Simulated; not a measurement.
# Magnesium, hcp under LDA: ground state and equation of state

Aim: take magnesium in the hcp structure, relax it, solve it on a dense k-mesh, switch on spin-orbit coupling, then scale the cell to 7 volumes from 88 to 112 % of the relaxed one and try a fit of the equation of state. The k-meshes are 11×11×6 for the relaxation; 19×19×10 for the dense run; 12×12×6 for spin-orbit coupling; 19×19×10 for the volumes. It starts from a deposited cell (COD).

Computed with an electronic-structure code (DFT LDA (PW92), plane waves (420 eV) with PAW, scalar-relativistic; the PAW data stem from PBE, with regenerated cores, unless a step says otherwise).

### 1 The starting structure

It takes space group P6_3/mmc (No. 194, hexagonal). The conventional cell has a = 3.209 Å, b = 3.209 Å, c = 5.210 Å, α = 90.00°, β = 90.00°, γ = 120.00°. Around Mg (site symmetry -6m2) lie 12 Mg at 3.20 to 3.21 Å.

As a file:

```xyz
2
Lattice="3.2093 0.0000 0.0000 -1.6046 2.7793 0.0000 0.0000 0.0000 5.2103" Properties=species:S:1:pos:R:3 pbc="T T T"
Mg    0.0000    1.8529    1.3026
Mg    1.6046    0.9264    3.9077
```

### 2 Relaxation of the cell

input.yaml reads:

```yaml
crystal:
  lattice:
    - [3.2092715325, 0.0, 0.0]
    - [-1.6046357662, 2.7793106748, 0.0]
    - [0.0, 0.0, 5.21033]
  atoms:
    - { symbol: Mg, position: [0.3333333333, 0.6666666667, 0.25] }
    - { symbol: Mg, position: [0.6666666667, 0.3333333333, 0.75] }
hamiltonian:
  xc: lda
  pseudopotentials:
    kind: paw
    paw:
      Mg: "pseudopotentials/Mg.paw"
basis:
  ecutwfc: 420
  fft_grid_basis: typed
kpoints:
  mp_grid: { grid: [11, 11, 6], shift: [0, 0, 0] }
magnetization:
  spin_polarized: false
scf:
  occupations: { method: fermi_dirac, width: 0.1 }
relax:
  max_steps: 60
  f_tol: 0.01
  cell: {}
```

After this run come: The energy on a finer k-mesh; With spin-orbit coupling; Equation of state: 88 %; Equation of state: 92 %; Equation of state: 96 %; Equation of state: 100 %; Equation of state: 104 %; Equation of state: 108 %; Equation of state: 112 %.

Q: Predict the outcome of this session. Wanted: space group; conventional cell; volume; shortest distance; gap on the mesh; V₀, B₀, B₀′.

**Answer**, as computed:

| quantity | value |
| --- | --- |
| space group (spins left aside) | P6_3/mmc (No. 194) |
| conventional cell | a = 3.133 Å, c = 5.085 Å (c/a = 1.623) |
| volume | 21.606 Å³/atom |
| shortest distance | 3.120 Å |
| against the deposited volume | -7.0 % (23.237 Å³/atom) |
| gap on the mesh | none (levels filled in part) |
| V₀, B₀, B₀′ | 21.623 Å³/atom, 40 GPa, 4.0 |

In words: LDA puts the volume 7.0 % below the deposited one. LDA binds too strongly as a rule, and cells come out small. Levels at the Fermi energy are filled in part, as in a metal. The total energy of the spin-orbit run (on a coarser mesh) lies -41 meV/atom from the scalar one; mesh and treatment of the core enter this figure, so it is no spin-orbit energy. B₀ comes out at 40 GPa; letting shape and positions relax at each volume could only lower it.

**Sources of the measured values.**

Magnesium, hexagonal close-packed (P6₃/mmc)

Q: What is the spacing of the hexagonal planes?
A: STEM fringes in the Mg layers of a Mg/Co multilayer give c/2 = 0.26 ± 0.01 nm, matching bulk Mg [3]. This agrees with the hexagonal close-packed structure but is too coarse to test a computed c.

Q: How stiff is it?
A: Nanoindentation of a diamond-polished polycrystal gives a Young modulus of 38 ± 2 GPa [2], below the usual 45 GPa or so.

Q: How well does it conduct?
A: At room temperature, a film on glass has a resistivity of 5.69 ± 0.06 μΩ cm, above the usual 4.4 μΩ cm or so, probably because of surface oxide or impurities [1]. Phonons and defects supply all of this, so a static, perfect crystal would show none.

Q: What do core-level spectra show?
A: XPS of an argon-sputtered film puts Mg 2p at 48.7 eV [6], a doubtful value about 1 eV below the usual one. In ball-milled Mg(B₃H₈)₂–MgH₂, a small, broad X-ray absorption peak near 1300 eV is assigned to metallic Mg at the surface [5].

Q: How does its deposition compare with sodium's?
A: In tetrahydrofuran, cyclic voltammetry places Mg deposition 0.57 V above that of Na [4], which is not a difference of standard potentials.

Sources

[1] "The highly tunable Mg-Ni-H switchable mirror system" (2005, arXiv:cond-mat/0503147)
[2] "Enhancing Magnesium Bioactivity for Biomedical Applications: Effects of Laser Texturing and Sandblasting on Surface Properties" (2024, doi:10.3390/ma17204978)
[3] "Investigation of the thermal stability of Mg/Co periodic multilayers for EUV applications" (2011, arXiv:1112.1292)
[4] "Magnesium-Sodium Hybrid Battery With High Voltage, Capacity and Cyclability" (2018, doi:10.3389/fchem.2018.00611)
[5] "Thermal Conversion of Unsolvated Mg(B3H8)2 to BH4– in the Presence of MgH2" (2021, doi:10.1021/acsaem.1c00159)
[6] "Destabilized Passivation Layer on Magnesium-Based Intermetallics as Potential Anode Active Materials for Magnesium Ion Batteries" (2019, doi:10.3389/fchem.2019.00007)

Cost: 10 timed runs behind this (inputs of 2 atoms) needed 2.3 to 3.6 s of wall time each (median 2.6 s), on 4 threads (processor not recorded). The program was a development build.
